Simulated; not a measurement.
**Mn$_{3}$AgN: do energies and stresses tell the same story?**

Theory: DFT r2SCAN, scalar-relativistic, plane waves, PAW.

Plane waves to 500 eV, a k mesh through Γ of 10×10×10 on the computed 5-atom cell and Gaussian smearing (0.10 eV); collinear spin from starting moments 3.63 3.63 3.63 0 0 μB.

Relaxed cell: Pm-3m, a = 4.027 Å, b = 4.027 Å, c = 4.027 Å, α = 90.00°, β = 90.00°, γ = 90.00°, 5 atoms in the primitive cell. Whether it is the stable form of this composition wasn't checked.

Energies at zero smearing and pressures from the stress tensor, at volumes with shape and atoms relaxed:
```
V (Å³/atom) E − E(first) (meV/atom) P (GPa)
     12.279                     0.00     9.33
     12.671                   -15.98     4.07
     13.063                   -20.64     0.01
     13.455                   -16.45    -3.57
     13.847                    -3.59    -6.93
```

Problem. Check P = −dE/dV between neighbouring volumes, and get the bulk modulus from the pressures alone.

Solution. With 1 eV/Å³ = 160.2 GPa:
```tsv
middle V (Å³/atom)	−ΔE/ΔV (GPa)	mean P (GPa)
12.475	6.532	6.703
12.867	1.908	2.040
13.259	-1.713	-1.780
13.651	-5.259	-5.251
```

The two differ by 0.17 GPa at most. The mean of two end pressures misses the average over a step by about ΔV² P″/12, up to 0.14 GPa here; with that taken off 0.09 GPa remains. The stress is the derivative of the free energy, not of the energy at zero smearing, and with free energies 0.03 GPa remains. The largest site moment goes from 3.17 to 3.41 μB along the series, which bends P(V). Around V = 13.063 Å³/atom, the two neighbours give B = −V ΔP/ΔV = 13.063 × 7.64 / 0.784 = 127.3 GPa, against B0 = 128.5 GPa from the Birch–Murnaghan fit of the energies.

The state reached may not be the lowest one. The run saw a state lower than the one given here. Moments started parallel, and an antiferromagnetic order may lie lower.

Only this magnetic start was tried.

Cost: 6 runs of about 5.5 core-minutes in all, on Intel Xeon 6975P-C (Granite Rapids) (shared hosts).